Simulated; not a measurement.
Set up this calculation, as the native input.

```yaml
Task: relaxation of cell and atoms
Functional: LDA
Potentials_or_basis: built-in PAW
Cutoff: "420 eV (not typed: the program's choice for these potentials)"
k_mesh: 7 × 7 × 3
Occupations: fermi-dirac, width 0.05 eV
Spin: no spin polarisation
```

The system is LuBi2ClO4.

```xyz
8
Lattice="3.8232 0.0000 0.0000 0.0000 3.8232 0.0000 0.0000 0.0000 8.8560" Properties=species:S:1:pos:R:3 pbc="T T T"
Bi    1.9116    1.9116    2.4859
Bi    1.9116    1.9116    6.3701
Lu    0.0000    0.0000    0.0000
Cl    0.0000    0.0000    4.4280
O     0.0000    1.9116    1.3461
O     1.9116    0.0000    1.3461
O     0.0000    1.9116    7.5099
O     1.9116    0.0000    7.5099
```

These files were run (other wordings do the same):

input.yaml

```yaml
crystal:
  lattice:
    - [3.8232, 0.0, 0.0]
    - [0.0, 3.8232, 0.0]
    - [0.0, 0.0, 8.856]
  atoms:
    - { symbol: Bi, position: [0.5, 0.5, 0.2807] }
    - { symbol: Bi, position: [0.5, 0.5, 0.7193] }
    - { symbol: Lu, position: [0.0, 0.0, 0.0] }
    - { symbol: Cl, position: [0.0, 0.0, 0.5] }
    - { symbol: O, position: [0.0, 0.5, 0.152] }
    - { symbol: O, position: [0.5, 0.0, 0.152] }
    - { symbol: O, position: [0.0, 0.5, 0.848] }
    - { symbol: O, position: [0.5, 0.0, 0.848] }
hamiltonian:
  xc: lda
  pseudopotentials: { kind: paw }
kpoints:
  mp_grid: { grid: [7, 7, 3] }
scf:
  occupations: { method: fermi_dirac, width: 0.05 }
output:
  forces: true
  stress: true
  eigenvalues: true
  write_density: true
  write_potential: true
  elf: true
  volumetric_format: npy
relax:
  f_tol: 0.01
  max_steps: 40
  cell: { stress_tol: 0.05 }
```

Potentials or basis: built-in PAW.

Run with:

```bash
$ dft run input.yaml --threads 4 --pin off --max-ram 11264MiB --backend cpu --events-out ev --progress --plain --runs-dir out
```

It gave:

```json
{"Relaxed volume": "15.50 Å³/atom", "Relaxed cell": "a = 3.780 Å, b = 3.780 Å, c = 8.677 Å, α = 90.00°, β = 90.00°, γ = 90.00°", "Space group after relaxing (to 0.05 Å)": "P4/mmm (No. 123)", "Energy gained by relaxing": "9.8 meV/atom", "Ionic steps": "8", "Pressure after relaxing": "0.0 GPa", "Band gap on the k mesh": "1.29 eV, indirect (least direct gap 1.46 eV)"}
```

Caveat: odd divisions of the mesh miss points on the zone boundary, where band edges often lie, so the gap on the mesh can be too wide; the plane-wave basis is chosen anew once the cell has moved, so the energies of steps on either side of that aren't comparable; the pressure holds a Pulay correction of +0.6 GPa for the finite cutoff; spin-orbit coupling is left out, which as a rule narrows the gap of such compounds by several tenths of an eV; the PAW data sets come from PBE, with cores solved anew for the run's functional, which leaves a small shift of forces and pressure.

Wall time 19 s on 4 threads of AMD EPYC 7R43 64-Core Processor (Zen 3) (shared host), peak memory 0.62 GiB.
